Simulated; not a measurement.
## PW (Pnma) under several functionals

Plane-wave DFT with scalar-relativistic PAW potentials. The same structure was relaxed (cell and atoms, symmetry kept) in separate runs at each level. No spin polarisation.

| level | cutoff (eV) | k mesh | V (Å³/atom) | a (Å) | b (Å) | c (Å) | B0 (GPa) |
| --- | --- | --- | --- | --- | --- | --- | --- |
| LDA | 420 | 6×12×6 | 14.069 | 5.664 | 3.211 | 6.189 | – |
| PBE+D3(BJ) | 420 | 6×12×6 | 14.248 | 5.689 | 3.220 | 6.221 | – |
| PBEsol | 420 | 6×12×6 | 14.278 | 5.690 | 3.226 | 6.223 | 235 |
| PBE | 420 | 6×12×6 | 14.702 | 5.757 | 3.268 | 6.252 | – |

Where does r2SCAN (500 eV, k mesh 6×12×6) fall?

V (Å³/atom) 14.543, a (Å) 5.740, b (Å) 3.265, c (Å) 6.207. Its volume is between those of PBEsol and PBE. The usual order of volumes, LDA < PBEsol < PBE, holds here (14.069, 14.278, 14.702 Å³/atom). As a rule LDA overbinds; PBEsol, built on the gradient expansion of slowly varying densities, lies between LDA and PBE; PBE's stronger gradient term for exchange weakens bonds. Adding D3 to PBE changes the volume by -3.1 %; the term is attractive, so it pulls cells in. In metals the pairwise form ignores screening by the conduction electrons and often pulls in too far. r2SCAN lies 1.1 % under PBE in volume.

Spin–orbit coupling is left out, which can shift energies with elements as heavy as these.

Time and hardware: 9 of the runs behind this (inputs of 8 atoms) took 53 s to 6.4 min of wall time each (median 63 s), on 2 threads of various Arm Neoverse and Intel Xeon processors. Among them: PBEsol cell relaxation, 57 s; r2SCAN cell relaxation, 6.4 min. The times give a sense of scale, and aren't a controlled comparison. The hosts were shared, so the times are rough. The program was a development build.
